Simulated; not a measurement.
## Ga: stiffness from a series of strains

```xyz
1
Lattice="-1.4040 1.4040 2.2290 1.4040 -1.4040 2.2290 1.4040 1.4040 -2.2290" Properties=species:S:1:pos:R:3 pbc="T T T"
Ga    0.0000    0.0000    0.0000
```

The cell is COD entry 9012723, as deposited and not checked against the literature; nothing was relaxed.

These are results of an electronic-structure code, DFT, LDA, all-electron LAPW, scalar-relativistic, not measurements.

Sampling and basis: a Γ-centred 14×14×16 k mesh, Fermi–Dirac smearing of 0.05 eV, basis error target 0.25 meV/atom, no spin polarisation; this mesh doesn't keep the crystal's whole symmetry, which leaves small spurious terms.

The strain is applied along the Cartesian axes of the cell as listed (the other components stay zero). Fractional coordinates are held (clamped ions).

σ is the change of stress from the unstrained cell, whose pressure is -1.64 GPa (positive in compression); in σ tension is positive, so slopes are stress–strain coefficients at that pressure. In a metal the k mesh adds noise.

Only quantities that a quadratic follows smoothly over the whole series are listed; rougher ones are left out.

```
    εzz  σzz (GPa)  σxx (GPa)
-0.0300      -2.42      -1.65
-0.0100      -0.67      -0.53
 0.0000       0.00       0.00
 0.0100       0.71       0.44
 0.0200       1.16       0.91
 0.0300       1.44       1.44
```

Question: Fit the series and read off the stiffness at zero strain.

Answer: Least-squares fits y = p0 + p1 x + p2 x² to the rows give σzz (GPa): p1 = 65.2, p2 = -600; σxx (GPa): p1 = 50.8, p2 = -93. So C33 = 65 GPa and C13 = 51 GPa, for these axes.

Question: One run, at εzz = -0.0200, is withheld. Predict its row.

Answer: The fits give -1.48, -1.08; the run gave -1.52, -1.07.

Cost: 7 timed runs behind this needed 51 s to 2 min of wall time each (median 2 min), on one thread of Arm Neoverse N1 or Arm Neoverse V2. Launch command: `dft run input.yaml --threads 1 --pin off --max-ram 3072MiB --backend cpu --events-out ev --progress --plain --runs-dir out`. The hosts were shared with other jobs. The program was a development build.
